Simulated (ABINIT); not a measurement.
TaRu:

```
Ta Ru
1.0
     3.18700    0.00000    0.00000
     0.00000    3.18700    0.00000
     0.00000    0.00000    3.18700
Ta Ru
1 1
Cartesian
  1.5935 1.5935 1.5935
  0.0000 0.0000 0.0000
```

```yaml
Program: ABINIT 10.8.3 (patched build)
Task: single point
Functional: PBEsol
Potentials_or_basis: PseudoDojo NC SR PBEsol v0.4.1 standard
Cutoff: 1143 eV
k_mesh: 8 × 8 × 8
Occupations: fermi-dirac, width 0.05 eV
Spin: no spin polarisation
```

On this cell: pressure -10.5 GPa; largest force zero by symmetry; band gap on the k mesh none (metal or under the smearing width).

The same run follows on a disturbed copy (atoms moved at random, drawn with an rms of 0.05 Å):

```
CELL_PARAMETERS angstrom
3.18700 0.00000 0.00000
0.00000 3.18700 0.00000
0.00000 0.00000 3.18700
ATOMIC_POSITIONS crystal
Ta 0.48425 0.49952 0.50697
Ru 0.99765 0.98340 0.00617
```

Question: What changes?

Answer: The energy (extrapolated to zero smearing) moves by +3.7 meV/atom; pressure -10.2 GPa; largest force 0.231 eV/Å; band gap on the k mesh none (metal or under the smearing width).

Forces in eV/Å, atoms in the order of the input:
```
Ta   0.149 -0.176 -0.009
Ru  -0.149  0.176  0.009
```

Stress tensor (GPa, compression positive):
```
-10.27  -0.11   0.00
 -0.11 -10.39   0.01
  0.00   0.01 -10.01
```

Of two timed runs behind this (PBEsol single point; inputs of 2 atoms), the shorter took 41 s of wall time and the longer 5.2 min, on one thread of Intel Xeon 6975P-C (Granite Rapids). Launch command: `abinit run.abi > log 2>&1`. The hosts were shared with other jobs, which can slow a run.
